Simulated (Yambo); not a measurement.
ZrS, 2 atoms in the cell. The structure is cubic, space group Fm-3m (No. 225). Conventional cell: a = 5.250 Å, b = 5.250 Å, c = 5.250 Å, α = 90.00°, β = 90.00°, γ = 90.00°. Zr (site symmetry m-3m) has 6 S at 2.62 Å as nearest neighbours. Around S (site symmetry m-3m) lie 6 Zr at 2.62 Å. 

| Item | Value |
| --- | --- |
| Program | Yambo 5.3.0 |
| Task | optical spectrum |
| Functional | PBE |
| Potentials or basis | PseudoDojo 0.5 SR PBE standard |
| Cutoff | 1225 eV |
| Density cutoff | 4898 eV |
| k mesh | 8 × 8 × 8 |
| Occupations | fermi-dirac, width 0.05 eV |
| Spin | no spin polarisation |
| Direction of the field or of q to 0 | x |
| Broadening | 0.2 eV |
| Kernel | long-range correction |
| Top of the energy range | 15 eV |
| Energy points | 200 |
| Strength of the long-range kernel | -1 |
| Correction of the levels | none |
| Bands in the response | 29 |
| Cutoff of the response matrix | 2 Ry |

Potentials or basis: PseudoDojo 0.5 SR PBE standard.

The run is started by

```console
$ OMP_NUM_THREADS=1 pw.x -in scf.in > scf.out
$ OMP_NUM_THREADS=1 pw.x -in nscf.in > nscf.out
$ cd tmp/pwscf.save; p2y; mv SAVE ../..; cd ../..
$ OMP_NUM_THREADS=1 yambo
$ OMP_NUM_THREADS=1 yambo -F optics5.in -J optics5 -C optics5_out
```

Hardware: 1 thread of Arm Neoverse V2, with other jobs on the host.

Estimate the wall time of this run.

Wall time 48 s on 1 thread of Arm Neoverse V2 (shared host).
